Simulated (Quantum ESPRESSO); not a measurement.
TaTi under changes of volume

One of the cells (17.573 Å³/atom); the others are scaled copies at fixed shape and fractional positions:

```
Ta Ti
1.0
     1.63288   -2.29749    0.00000
     1.63288    2.29749    0.00000
     0.00000    0.00000    4.68413
Ta Ti
1 1
Direct
  0.00000 0.00000 0.00000
  0.50000 0.50000 0.50000
```

The cell comes from a database or a generator and needn't be the stable form of this composition.

| Item | Value |
| --- | --- |
| Program | Quantum ESPRESSO 7.5 |
| Functional | r2SCAN |
| Potentials or basis | SG15 PBE 1.2 |
| Cutoff | 1020 eV |
| Density cutoff | 4082 eV |
| k mesh | 6 × 6 × 3 |
| Occupations | fermi-dirac, width 0.05 eV |
| Spin | no spin polarisation |

| volume (Å³/atom) | energy over the lowest point (meV/atom) | pressure (GPa) |
| --- | --- | --- |
| 16.518 | 8.20 | 5.3 |
| 16.870 | 0.60 | 1.9 |
| 17.221 | 0.00 | -1.2 |
| 17.573 | 5.88 | -4.1 |
| 17.924 | 17.79 | -6.8 |
| 18.276 | ? | ? |
| 18.627 | 58.13 | -11.6 |

**Question.** What does the run at 18.276 Å³/atom give?

**Answer.** Energy over the lowest point 35.33 meV/atom; pressure -9.3 GPa.

Worked out: A Birch-Murnaghan fit of order 3 (a polynomial in V^(-2/3)) to the other rows has its minimum at 17.08 Å³/atom with B0 = V·E''(V) = 148 GPa (rough, since the energies scatter) at fixed shape and positions, which overstates the stiffness. It gives 35.37 meV/atom at 18.276 Å³/atom, against the run's 35.33, and -dE/dV = -9.2 GPa, against -9.3.

Energies are extrapolated to zero smearing.

Caveats: all runs use coarse meshes; the potentials were made for another functional, which shifts forces and pressure.

Cost: 7 timed runs behind this (r2SCAN single point; inputs of 2 atoms) took 1.7 to 2 min of wall time each (median 1.9 min), on 2 MPI ranks of Arm Neoverse V2. Launch command: `OMP_NUM_THREADS=1 mpirun -n 2 pw.x -nk 2 -in pw.in > pw.out`. The hosts were shared with other jobs.
